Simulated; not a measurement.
ZnSe (Stilleite): equation of state with r2SCAN

Crystal: ZnSe (Stilleite).

```
Se Zn
1.0
     0.00000    2.83380    2.83380
     2.83380    0.00000    2.83380
     2.83380    2.83380    0.00000
Se Zn
1 1
Direct
  0.75000 0.75000 0.75000
  0.00000 0.00000 0.00000
```

* Program: an electronic-structure code
* Task: equation of state
* Functional: r2SCAN
* Potentials or basis: all-electron LAPW, scalar-relativistic
* Basis error allowed: 0.001 eV/atom
* k mesh: 8 × 8 × 8
* Occupations: fermi-dirac, width 0.05 eV
* Spin: no spin polarisation

The equilibrium volume is 22.74 Å³/atom, the bulk modulus is 65 GPa and the pressure derivative of the bulk modulus is 4.4.

Energy against volume, from the lowest point:
| volume (Å³/atom) | energy (meV/atom) |
| --- | --- |
| 21.391 | 18.27 |
| 21.846 | 7.73 |
| 22.301 | 1.80 |
| 22.757 | 0.00 |
| 23.212 | 1.89 |
| 23.667 | 7.12 |
| 24.122 | 15.32 |

All runs of the series together: 55 s on 1 thread of AMD EPYC 9R45 96-Core Processor (Zen 5) (shared host).
